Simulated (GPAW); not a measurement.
# MnIr (P1) in GPAW: single point with PBEsol

Aim: the single point of MnIr with PBEsol.

Everything below comes from runs of GPAW 26.7.0. Logs are shortened: lines on timing, memory, paths and dates and some standing lists are left out, and cuts for length are marked. The log counts tension as positive stress, the text compression.

## Step 1: The cell of the first run

The typed cell holds 2 atoms: a = 4.507 Å, b = 4.507 Å, c = 4.507 Å, α = 34.18°, β = 34.18°, γ = 34.18°.

The cell comes from a database or a generator and needn't be the stable form of this composition.

## Step 2: Single point, PBEsol, collinear spin, ferromagnetic start (atoms moved at random, drawn with an rms of 0.05 Å)

File run.py:

```python
from ase import Atoms
from ase.dft.bandgap import bandgap
from ase.io import write
from ase.units import GPa
from ase.parallel import parprint
from gpaw import GPAW, PW, setup_paths

setup_paths.insert(0, '.')

atoms = Atoms(['Ir', 'Mn'],
              cell=[[1.3245967099, 0.764756267, 4.2398614195],
                    [-1.3245967099, 0.764756267, 4.2398614195],
                    [0.0, -1.5295125341, 4.2398614195]],
              scaled_positions=[[0.008397, -0.014754, -0.005423],
                                [0.510435, 0.502579, 0.495505]],
              pbc=True)
atoms.set_initial_magnetic_moments([0.6, 4.0])

calc = GPAW(mode=PW(600),
            xc='PBEsol',
            kpts={'size': (12, 12, 12), 'gamma': True},
            occupations={'name': 'fermi-dirac', 'width': 0.05},
            nbands=28,
            convergence={'density': 1e-05, 'energy': 1e-05},
            maxiter=150,
            txt='gpaw.txt')
atoms.calc = calc
energy = atoms.get_potential_energy()
forces = atoms.get_forces()
stress = atoms.get_stress()
calc.write('gs.gpw')
write('result.traj', atoms)
parprint(f'Energy: {energy:.6f} eV')
parprint('Forces (eV/A):')
parprint(forces.round(4))
parprint('Stress (GPa):', (stress / GPa).round(3))
parprint('Moments:', calc.get_magnetic_moments().round(3))
parprint('Fermi level:', round(calc.get_fermi_level(), 4), 'eV')
parprint(f'Gap: {bandgap(calc)[0]:.4f} eV, direct: {bandgap(calc, direct=True)[0]:.4f} eV')
```

Potentials or basis: PAW data sets generated in the run's folder for this functional, pw.

On the command line:

```sh
$ gpaw-setup -f PBEsol Ir Mn
$ OMP_NUM_THREADS=1 mpirun -n 4 gpaw python run.py
```

gpaw.txt:

```text
__  _  _
 | _ |_)|_||  |
 |__||  | ||/\| - 26.7.0

Input parameters:
  mode=PW(ecut=600.0),
  convergence={'density': 1e-05, 'energy': 1e-05},
  kpts=MonkhorstPack(size=(12, 12, 12), gamma=True),
  maxiter=150,
  nbands=28,
  occupations=Occupations(name='fermi-dirac', width=0.05),
  xc=XC(name='PBEsol')

Diagonalizing LCAO Hamiltonian
Converting LCAO to pw mode

       Mn

       Ir

Atoms  # Å, Bohr magnetons
|   | symbol |        x |        y |         z |    initial magnetic moments |
|---|--------|----------|----------|-----------|-----------------------------|
| 0 |     Ir | 0.030666 | 0.003433 | -0.049946 | ( 0.0000,  0.0000,  0.6000) |
| 1 |     Mn | 0.010406 | 0.016828 |  6.395912 | ( 0.0000,  0.0000,  4.0000) |

Unit cell  # Å
| periodic |         x |         y |        z |  lengths |    angles |
|----------|-----------|-----------|----------|----------|-----------|
|      yes |  1.324597 |  0.764756 | 4.239861 | 4.507309 | 34.180480 |
|      yes | -1.324597 |  0.764756 | 4.239861 | 4.507309 | 34.180480 |
|      yes |  0.000000 | -1.529513 | 4.239861 | 4.507309 | 34.180480 |

Number of symmetries: 1
Symmetry operations  # r_c * U_cc + t_c -> r_c
|   | kind |            matrix            |
|---|------|------------------------------|
| 0 |  E   |  1, 0, 0,  0, 1, 0,  0, 0, 1 |

BZ-sampling:
  Number of BZ points: 1728
  Number of IBZ points: 868

  Monkhorst-Pack size: [12, 12, 12]
  Monkhorst-Pack shift: [0.041666666666666664, 0.041666666666666664, 0.041666666666666664]

K-points  # in reciprocal-cell coordinates
|     |                                coordinates |     weight |
|-----|--------------------------------------------|------------|
|   0 | ( -0.00000000,  -0.00000000,  -0.00000000) | 0.00057870 |
|   1 | ( -0.00000000,  -0.00000000,   0.08333333) | 0.00115741 |
|   2 | ( -0.00000000,  -0.00000000,   0.16666667) | 0.00115741 |
|   3 | ( -0.00000000,  -0.00000000,   0.25000000) | 0.00115741 |
|   4 | ( -0.00000000,  -0.00000000,   0.33333333) | 0.00115741 |
|   5 | ( -0.00000000,  -0.00000000,   0.41666667) | 0.00115741 |
|   6 | ( -0.00000000,  -0.00000000,   0.50000000) | 0.00057870 |
|   7 | ( -0.00000000,   0.08333333,  -0.41666667) | 0.00115741 |
|   8 | ( -0.00000000,   0.08333333,  -0.33333333) | 0.00115741 |
|   9 | ( -0.00000000,   0.08333333,  -0.25000000) | 0.00115741 |
| ... |                                            |            |
| 867 | (  0.50000000,   0.50000000,   0.50000000) | 0.00057870 |

Plane wave coefficients: 874
Cutoff: 600.0 eV

Spin-components: 2 (collinear spins)
Bands:           28
Projectors:      12
Spin-degeneracy: 1
Datatype:        complex128

Parallelization:
  kpt:    4
  domain: 1
  band:   1

Density:
  Valence electrons: 30.0
  Components: 2
  Grid points: [27 27 27]
  Charge: 0.0  # |e|

Potential:
  Grid points: [27 27 27]

species:
  Ir:
    name:    Iridium
    Z:       77.0
    valence: 15
    core:    62
    charge:  0.0  # [|e|]
    compensation charges:
      type: gauss
      rc: 0.40  # [Å]
      lmax: 2
    cutoffs:
      filter: 2.40  # [Å]
      core: 2.36  # [Å]
    projectors
    | kind |    occ | energy [eV] | rcut [Å] |
    |------|--------|-------------|----------|
    |   6s |  2.000 |      -6.350 |    1.296 |
    |   5p |  6.000 |     -54.763 |    1.328 |
    |   6p |  0.000 |      -1.184 |    1.328 |
    |   5d |  7.000 |      -7.197 |    1.286 |
    |    s |        |      20.861 |    1.296 |
    |    d |        |      20.014 |    1.286 |

    Using partial waves for Ir as LCAO basis

  Mn:
    name:    Manganese
    Z:       25.0
    valence: 15
    core:    10
    charge:  0.0  # [|e|]
    compensation charges:
      type: gauss
      rc: 0.38  # [Å]
      lmax: 2
    cutoffs:
      filter: 2.14  # [Å]
      core: 0.86  # [Å]
    projectors
    | kind |    occ | energy [eV] | rcut [Å] |
    |------|--------|-------------|----------|
    |   3s |  2.000 |     -85.624 |    1.275 |
    |   4s |  2.000 |      -5.124 |    1.275 |
    |   3p |  6.000 |     -54.486 |    1.281 |
    |   4p |  0.000 |      -1.348 |    1.281 |
    |   3d |  5.000 |      -6.794 |    1.138 |
    |    d |        |      20.417 |    1.138 |

    Using partial waves for Mn as LCAO basis

Reference energy: -515831.194500  # eV

eigensolver:
  PPCG
  Converge bands: occupied
  niter=2

density mixing:
  MSR1-Mixer
  Pratt-step length: 0.05
  Maximum mixing coefficient: 0.75
  Old densities: 10
  SVD Regularization: 0.005
  Good broyden scale: 1.0
  Trust region scale: 1.0
  Backstep threshold: 4.0
  History deletion threshold: 6.0
  Fourier metric: weight=20.0, sigma=0.015

occupation numbers:
  Fermi-Dirac:
    width: 0.0500  # eV

poisson solver:
  ecut: 4800.0  # eV

xc functional:
  name: PBEsol with 2 nearest neighbor stencil

convergence criteria:
- Maximum integral of absolute [dens]ity change: 1e-05 electrons / valence electron
- Maximum [total energy] change in last 3 cyles: 1e-05 eV / valence electron
- Maximum integral of absolute [eigenst]ate change: 4e-08 eV^2 / valence electron
maximum number of iterations: 150

SCF iterations
|iter     | |      energy | eigst |  dens |  magmom |
|---------|-|-------------|-------|-------|---------|
|iter:   1| |  -20.717619 | +0.18 |       |  +4.6049|
|iter:   2| |  -20.417948 | -2.52 | -0.95 |  +4.5167|
|iter:   3| |  -20.366413 | -2.95 | -1.08 |  +4.2371|
|iter:   4| |  -20.474935 | -2.78 | -1.22 |  +3.6787|
|iter:   5| |  -20.616049 | -2.89 | -1.46 |  +2.9608|
|iter:   6| |  -20.727665 | -2.86 | -1.62 |  +2.0861|
|iter:   7| |  -20.792781 | -3.13 | -1.58 |  +1.3981|
|iter:   8| |  -20.811161 | -3.14 | -1.65 |  +1.2533|
|iter:   9| |  -20.816072 | -3.97 | -2.20 |  +1.1968|
|iter:  10| |  -20.817749 | -4.72 | -2.62 |  +1.0898|
|iter:  11| |  -20.818193 | -5.00 | -2.88 |  +1.0417|
|iter:  12| |  -20.818240 | -5.70 | -3.18 |  +1.0555|
|iter:  13| |  -20.818240c| -6.60 | -3.59 |  +1.0701|
|iter:  14| |  -20.818243c| -7.16 | -3.94 |  +1.0673|
|iter:  15| |  -20.818240c| -7.78c| -4.20 |  +1.0672|
|iter:  16| |  -20.818239c| -8.11c| -4.75 |  +1.0666|
|iter:  17| |  -20.818239c| -8.07c| -5.24c|  +1.0663|

Converged in 17 steps
Energy contributions relative to reference atoms: (reference = -515831.194500)

Energy contributions:
  Kinetic:          -0.103296
  Coulomb:          -0.920974
  Zero:             -0.018660
  External:          0.000000
  Xc:              -19.765801
  Entropy:          -0.019017
  Spinorbit:         0.000000
  ----------------------------
  Free energy:     -20.827747
  Extrapolated:    -20.818239

dipole moment: (-9.381815, -5.507848, 15.113240)  # |e|*Ang

Total magnetic moment: (0.000000, 0.000000, 1.066346)

Local magnetic moments
|        x |        y |         z |
|----------|----------|-----------|
| 0.000000 | 0.000000 | -0.060723 |  # Ir   0
| 0.000000 | 0.000000 |  1.090073 |  # Mn   1

Fermi level: 12.412
Eigenvalues  # (at kpt = [-0.000, -0.000, -0.000])
| band index |      eig [eV] | occ [0-1] |      eig [eV] | occ [0-1] |
|------------|---------------|-----------|---------------|-----------|
|          0 |       -67.171 |     1.000 |       -65.955 |     1.000 |
|        ... |               |           |               |           |
|          8 |         5.811 |     1.000 |         5.901 |     1.000 |
|          9 |         8.752 |     1.000 |         8.812 |     1.000 |
|         10 |         8.753 |     1.000 |         8.814 |     1.000 |
|         11 |        10.293 |     1.000 |        10.705 |     1.000 |
|         12 |        10.298 |     1.000 |        10.712 |     1.000 |
|         13 |        10.380 |     1.000 |        10.992 |     1.000 |
|         14 |        11.885 |     1.000 |        12.460 |     0.279 |
|         15 |        11.899 |     1.000 |        12.911 |     0.000 |
|         16 |        12.331 |     0.836 |        12.922 |     0.000 |
|         17 |        13.514 |     0.000 |        14.192 |     0.000 |
|         18 |        13.534 |     0.000 |        14.207 |     0.000 |
|         19 |        20.469 |     0.000 |        20.797 |     0.000 |
|         20 |        27.316 |     0.000 |        27.319 |     0.000 |
|         21 |        30.081 |     0.000 |        30.037 |     0.000 |
|         22 |        33.234 |     0.000 |        33.479 |     0.000 |
|        ... |               |           |               |           |
|         27 |        38.797 |     0.000 |        39.181 |     0.000 |

No gap
No difference between direct/indirect transitions

Forces  # eV/Ang
|        x |        y |        z |
|----------|----------|----------|
| -0.05766 |  0.03829 |  0.55603 |  # Ir   0
|  0.05766 | -0.03829 | -0.55607 |  # Mn   1

Stress tensor  # eV/Ang^3
|         x |         y |         z |
|-----------|-----------|-----------|
|  0.049546 | -0.000649 |  0.002202 |
| -0.000649 |  0.048655 | -0.001487 |
|  0.002202 | -0.001487 |  0.037561 |

# Writing to gs.gpw (mode='')
```

It took 15 min on 4 MPI ranks of Arm Neoverse V1, shared host; peak memory 0.43 GiB.

What came out:

```
Free energy            : -20.8277 eV
Pressure               : -7.3 GPa
Largest force          : 0.560 eV/Å
Band gap on the k mesh : none (metal or under the smearing width)
Net moment             : 1.07 μB per cell
Site moments           : Ir -0.06; Mn +1.09 μB
```

Forces in eV/Å, atoms in the order of the input:
```
Ir  -0.058  0.038  0.556
Mn   0.058 -0.038 -0.556
```

Levels at points of the mesh, in eV from the Fermi level:
Spin up:
| k point | band 12 | band 13 | band 14 | band 15 | band 16 | band 17 | band 18 | band 19 |
| --- | --- | --- | --- | --- | --- | --- | --- | --- |
| (0.00, 0.00, 0.00) | -2.12 | -2.11 | -2.03 | -0.53 | -0.51 | -0.08 | 1.10 | 1.12 |
| (0.00, 0.00, 0.50) | -2.92 | -1.87 | -1.65 | -0.77 | 0.72 | 1.65 | 3.11 | 4.76 |
| (0.00, 0.50, 0.00) | -2.95 | -1.84 | -1.69 | -0.76 | 0.72 | 1.65 | 3.10 | 4.77 |
| (0.00, 0.50, 0.50) | -2.16 | -0.39 | 0.61 | 0.87 | 1.11 | 1.53 | 1.77 | 2.33 |
| (0.50, 0.00, 0.00) | -2.92 | -1.87 | -1.65 | -0.77 | 0.72 | 1.65 | 3.11 | 4.76 |
| (0.50, 0.00, 0.50) | -2.16 | -0.38 | 0.61 | 0.85 | 1.12 | 1.51 | 1.77 | 2.38 |
| (0.50, 0.50, 0.00) | -2.16 | -0.39 | 0.61 | 0.87 | 1.11 | 1.53 | 1.77 | 2.33 |
| (0.50, 0.50, 0.50) | -3.40 | -2.10 | -1.40 | -1.39 | -0.68 | -0.55 | -0.27 | -0.16 |
Spin down:
```csv
k point,band 10,band 11,band 12,band 13,band 14,band 15,band 16,band 17,band 18,band 19
"(0.00, 0.00, 0.00)",-3.60,-3.60,-1.71,-1.70,-1.42,0.05,0.50,0.51,1.78,1.79
"(0.00, 0.00, 0.50)",-3.38,-2.99,-2.27,-1.65,-1.11,0.33,1.61,1.84,3.78,4.84
"(0.00, 0.50, 0.00)",-3.42,-2.94,-2.28,-1.65,-1.11,0.34,1.62,1.83,3.76,4.86
"(0.00, 0.50, 0.50)",-4.81,-2.55,-1.32,-0.28,1.48,1.73,1.85,2.04,2.09,2.46
"(0.50, 0.00, 0.00)",-3.38,-2.99,-2.27,-1.65,-1.10,0.34,1.61,1.84,3.78,4.84
"(0.50, 0.00, 0.50)",-4.81,-2.56,-1.32,-0.27,1.48,1.68,1.85,2.02,2.10,2.53
"(0.50, 0.50, 0.00)",-4.81,-2.55,-1.32,-0.28,1.48,1.73,1.85,2.05,2.09,2.45
"(0.50, 0.50, 0.50)",-4.02,-3.42,-3.42,-1.41,-0.73,-0.73,-0.22,-0.19,0.86,0.88
```

Caveat: the moment fell far below its start of 4 μB, so a state of higher moment may lie lower in energy; the program warned that so skewed a cell can give wrong results. Spin-orbit coupling is left out, which matters for the levels of Ir.
